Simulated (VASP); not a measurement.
**K: equation of state with PBE**

K:

```
K
1.0
    10.07961    0.00000    0.00000
     0.00000   10.07961    0.00000
     0.00000    0.00000    4.32460
K
1
Direct
  0.00000 0.00000 0.00000
```

This isn't the form of K at room conditions, which is bcc.

```yaml
Program: VASP 6.6.1
Task: equation of state
Functional: PBE
Potentials_or_basis: VASP PAW PBE potentials, release 64 (K_sv)
Cutoff: 520 eV
k_mesh: 3 × 3 × 6
Occupations: fermi-dirac, width 0.05 eV
Spin: no spin polarisation
```

```json
{
  "Equilibrium volume": "398.48 Å³/atom (rough: see the caveat)",
  "Bulk modulus at fixed shape and positions": "0.3 GPa (rough)"
}
```

Energy against volume, from the lowest point:
```csv
volume (Å³/atom),energy (meV/atom)
413.010,0.00
421.798,0.63
430.585,1.53
439.372,2.65
448.160,3.98
456.947,5.51
465.735,7.21
```

All runs of the series together: 13 min on 1 thread of Intel(R) Xeon(R) Platinum 8175M CPU @ 2.50GHz (Skylake/Cascade Lake), on a shared host.

Caveat: the minimum lies near or beyond the end of the volumes run; the cell was scaled at fixed shape and fractional positions, which overstates the stiffness of a crystal with free parameters, most of all of layers and chains.
